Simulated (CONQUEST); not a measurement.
# BiBrO (P4/nmm) in CONQUEST: equation of state

How stiff is BiBrO in PBEsol, and what volume does it want? The cell is scaled to several volumes.

Everything below comes from runs of CONQUEST 1.3. Logs are shortened: lines on timing, memory, paths and dates and some standing lists are left out, and cuts for length are marked.

## 1. The structure

The structure is tetragonal, space group P4/nmm (No. 129). The conventional cell has a = 3.916 Å, b = 3.916 Å, c = 8.077 Å, α = 90.00°, β = 90.00°, γ = 90.00°. Around Bi (site symmetry 4mm) lie 4 O at 2.32 Å. Br (site symmetry 4mm) has 4 Bi at 3.18 Å and 4 O at 3.42 Å as nearest neighbours. O (site symmetry -4m2) is surrounded by 4 Bi at 2.32 Å.

## 2. Equation of state, PBEsol, 19.40 Å³/atom (volume scaled by 0.94)

Conquest_input

```
IO.Title BiBrO
IO.Coordinates coords.dat
IO.FractionalAtomicCoords T
IO.Iprint 2
IO.Iprint_init 1
General.NumberOfSpecies 3
General.PseudopotentialType hamann
AtomMove.TypeOfRun static
AtomMove.FullStress T
Grid.PointsAlongX 48
Grid.PointsAlongY 48
Grid.PointsAlongZ 96
DM.SolutionMethod diagon
Diag.MPMesh T
Diag.GammaCentred T
Diag.MPMeshX 7
Diag.MPMeshY 7
Diag.MPMeshZ 4
Diag.kT 0.00183747
minE.SCTolerance 1e-6
SC.MaxIters 100
IO.AtomChargeOutput T
%block ChemicalSpeciesLabel
1 208.980 Bi
2 79.900 Br
3 16.000 O
%endblock
```

coords.dat

```
    7.2491012891     0.0000000000     0.0000000000
    0.0000000000     7.2491012891     0.0000000000
    0.0000000000     0.0000000000    14.9517341962
6
  0.0000000000   0.5000000000   0.1540000000 1 T T T
  0.5000000000   0.0000000000   0.8460000000 1 T T T
  0.0000000000   0.5000000000   0.6530000000 2 T T T
  0.5000000000   0.0000000000   0.3470000000 2 T T T
  0.5000000000   0.5000000000   0.0000000000 3 T T T
  0.0000000000   0.0000000000   0.0000000000 3 T T T
```

Potentials or basis: PseudoDojo NC PBEsol, DZP, grid of 48 × 48 × 96 points.

Started as:

```console
> OMP_NUM_THREADS=1 Conquest
```

What it wrote:

```text
Simulation cell dimensions:     7.2491 a0 x     7.2491 a0 x    14.9517 a0

      Atomic coordinates (a0)
         Atom         X         Y         Z  Species
            1    0.0000    3.6246    2.3026        1
            2    3.6246    0.0000   12.6492        1
            3    0.0000    3.6246    9.7635        2
            4    3.6246    0.0000    5.1883        2
            5    3.6246    3.6246    0.0000        3
            6    0.0000    0.0000    0.0000        3

         Monkhorst-Pack mesh:   7 x   7 x   4 gamma-centred
        This calculation includes non-local pseudopotentials,
         with a maximum core radius of      7.45031468

    Job title: BiBrO
    Job to be run: static calculation

[... 5 lines left out ...]
      Using Fermi-Dirac smearing

    Integration grid size:     48 x   48 x   96

    Integration grid spacing:  0.151 a0 x 0.151 a0 x 0.156 a0

    Number of species:  3
    --------------------------------------------------------
    |   #  mass (au)  Charge (e)  SF Rad (a0)  NSF  Label  |
    --------------------------------------------------------
    |   1    208.980      15.000        7.632   18  Bi     |
    |   2     79.900       7.000        6.074   13  Br     |
    |   3     16.000       6.000        5.140   13  O      |
    --------------------------------------------------------
          SCF tolerance:                 0.00000100
          SCF iterations:               100

    LibXC version:  6. 2. 2
    Using the GGA functional Perdew, Burke & Ernzerhof SOL
    Using the GGA functional Perdew, Burke & Ernzerhof SOL

           radial cut-off to be used is taken to be max PAO cut-off radius for this species:    7.450315

           greatest ang. mom. for making density from PAOs:  2

           radial cut-off to be used is taken to be max PAO cut-off radius for this species:    5.896272

           greatest ang. mom. for making density from PAOs:  2

           radial cut-off to be used is taken to be max PAO cut-off radius for this species:    4.856058

           greatest ang. mom. for making density from PAOs:  2
    Minimum blocs/proc is     3456. Maximum blocs/proc is     3456
    set_atom_dens: In set_atomic_density, electrons :      56.000000000000
 matrix_size & matrix_size_padH =           88          88

    Screened ion int: energy:    -172.119845336640 Ha

    new_SC_potl: Starting.  Tolerance:  0.10000E-05

    PulayMixSC: Starting Pulay mixing, A_up =  0.500 A_dn =  0.500
    PulayMixSC: Spin non-polarised calculation.
          Harris-Foulkes Energy            :      -228.411673712664822 Ha
          (TS=0 as O(N) or entropic contribution is negligible)
          DFT Total Energy                 :      -228.044122294178948 Ha
          Total number of electrons        :        55.999999999997215
    PulayMixSC: Pulay iteration     1 residual:              0.49311E-02
          Harris-Foulkes Energy            :      -228.361103141206200 Ha
          (TS=0 as O(N) or entropic contribution is negligible)
          DFT Total Energy                 :      -227.976686895960540 Ha
          Total number of electrons        :        56.000024969847125
    PulayMixSC: Pulay iteration     2 residual:              0.48878E-02
          Harris-Foulkes Energy            :      -228.301825711751235 Ha
          (TS=0 as O(N) or entropic contribution is negligible)
          DFT Total Energy                 :      -228.230054246506398 Ha
          Total number of electrons        :        56.000031180426475
    PulayMixSC: Pulay iteration     3 residual:              0.11674E-02
          Harris-Foulkes Energy            :      -228.293825580841713 Ha
          (TS=0 as O(N) or entropic contribution is negligible)
          DFT Total Energy                 :      -228.265188004086781 Ha
          Total number of electrons        :        56.000040028224845
    PulayMixSC: Pulay iteration     4 residual:              0.10052E-02
          Harris-Foulkes Energy            :      -228.288702479520737 Ha
          (TS=0 as O(N) or entropic contribution is negligible)
          DFT Total Energy                 :      -228.285932494237557 Ha
          Total number of electrons        :        56.000052615032899
    PulayMixSC: Pulay iteration     5 residual:              0.33027E-03
          Harris-Foulkes Energy            :      -228.288173581708293 Ha
          (TS=0 as O(N) or entropic contribution is negligible)
          DFT Total Energy                 :      -228.288167887824159 Ha
          Total number of electrons        :        56.000051638530508
    PulayMixSC: Pulay iteration     6 residual:              0.13770E-04
          Harris-Foulkes Energy            :      -228.288173741857179 Ha
          (TS=0 as O(N) or entropic contribution is negligible)
          DFT Total Energy                 :      -228.288162964038293 Ha
          Total number of electrons        :        56.000051658540734
    PulayMixSC: Pulay iteration     7 residual:              0.17132E-04
          Harris-Foulkes Energy            :      -228.288171822463539 Ha
          (TS=0 as O(N) or entropic contribution is negligible)
          DFT Total Energy                 :      -228.288171790598938 Ha
          Total number of electrons        :        56.000051789927412
    PulayMixSC: Pulay iteration     8 residual:              0.11067E-05
          Harris-Foulkes Energy            :      -228.288171815976938 Ha
          (TS=0 as O(N) or entropic contribution is negligible)
          DFT Total Energy                 :      -228.288171814783311 Ha
          Total number of electrons        :        56.000051797422280
    PulayMixSC: Pulay iteration     9 residual:              0.25703E-06
    PulayMixSC: Reached SCF tolerance of  0.25703E-06 after      9 iterations
      | Number of electrons      =        56.000052
      |* band energy as 2Tr[K.H] =       -36.361991303068436 Ha
      |  screened ion-ion energy =      -172.119845336640054 Ha
      |  Ha correction           =         0.038720301690260 Ha
      |  XC correction           =       -19.845053893900499 Ha
      |* Harris-Foulkes energy   =      -228.288171815976938 Ha
      |* DFT total energy        =      -228.288171814783311 Ha
      |  estimated accuracy      =        -0.000000001193627 Ha

    force: Forces on atoms (Ha/a0)
    force:  Atom   X              Y              Z
    force:     1  -0.0000000000  -0.0000000000   0.0288817310
    force:     2  -0.0000000000  -0.0000000000  -0.0288817310
    force:     3   0.0000000000  -0.0000000000  -0.0053261771
    force:     4   0.0000000000   0.0000000000   0.0053261771
    force:     5   0.0000000000  -0.0000000000  -0.0000000000
    force:     6  -0.0000000000  -0.0000000000  -0.0000000000

    force: Maximum force :        0.02888173(Ha/a0) on atom         2 in z direction
    force: Force Residual:        0.01695605 Ha/a0
    force: Total stress:        -10.15499247     0.00000000     0.00000000 GPa
                             0.00000000   -10.15499247     0.00000000
                            -0.00000000     0.00000000    -7.87013111
    force: Average pressure:      9.39337202 GPa

    force: Finished force
    get_E_and_F: Change in energy during last step of electronic optimisation:  0.64866E-08

    BIBLIOGRAPHY: Please consider citing the following references in the conquest.bib file

    CONQUEST:         Bowler2002pt, Miyazaki2004, Nakata2020
    Basis:            Bowler2019
    DM:               Bowler:2006xr
    Pseudopotentials: Hamann2013, Bowler2019
    XC references from LibXC:
```

It took 76 s on 1 thread of Intel Xeon 6975P-C (Granite Rapids), shared host; peak memory 1.1 GiB.

Results:

```yaml
Free_energy: -6212.0376 eV
Pressure: 9.4 GPa
Largest_force: 1.485 eV/Å
Band_gap_on_the_k_mesh: 2.04 eV, indirect (least direct gap 2.27 eV)
Mulliken_charges: Bi +1.20; Br -0.28; O -0.93 e
```

Caveat: Mulliken charges move with the basis; spin-orbit coupling is left out, which as a rule narrows the gap of such compounds by several tenths of an eV; an odd mesh through Γ misses points on the zone boundary, where band edges often lie; the basis of atomic orbitals isn't converged, which shifts pressures, moduli and gaps; forces of over 1 eV/Å show positions far from the minimum, so gaps and moduli don't describe the material at rest.

## 3. Equation of state, PBEsol, 19.82 Å³/atom (volume scaled by 0.96)

Conquest_input is that of step 2.

Changes to coords.dat since step 2:

```diff
@@ -1,4 +1,4 @@
-    7.2491012891     0.0000000000     0.0000000000
-    0.0000000000     7.2491012891     0.0000000000
-    0.0000000000     0.0000000000    14.9517341962
+    7.3001529801     0.0000000000     0.0000000000
+    0.0000000000     7.3001529801     0.0000000000
+    0.0000000000     0.0000000000    15.0570315681
 6
```

Potentials or basis: PseudoDojo NC PBEsol, DZP, grid of 48 × 48 × 96 points.

Started as:

```console
> OMP_NUM_THREADS=1 Conquest
```

It took 75 s on 1 thread of Intel Xeon 6975P-C (Granite Rapids), shared host; peak memory 1.1 GiB.

It converged, with:

```
Free energy            : -6212.1623 eV
Pressure               : 6.7 GPa
Largest force          : 1.172 eV/Å
Band gap on the k mesh : 2.04 eV, indirect (least direct gap 2.25 eV)
Mulliken charges       : Bi +1.19; Br -0.28; O -0.91 e
```

Caveat: Mulliken charges move with the basis; spin-orbit coupling is left out, which as a rule narrows the gap of such compounds by several tenths of an eV; an odd mesh through Γ misses points on the zone boundary, where band edges often lie; the basis of atomic orbitals isn't converged, which shifts pressures, moduli and gaps; forces of over 1 eV/Å show positions far from the minimum, so gaps and moduli don't describe the material at rest.

(Part 1 of 2 ends here.)
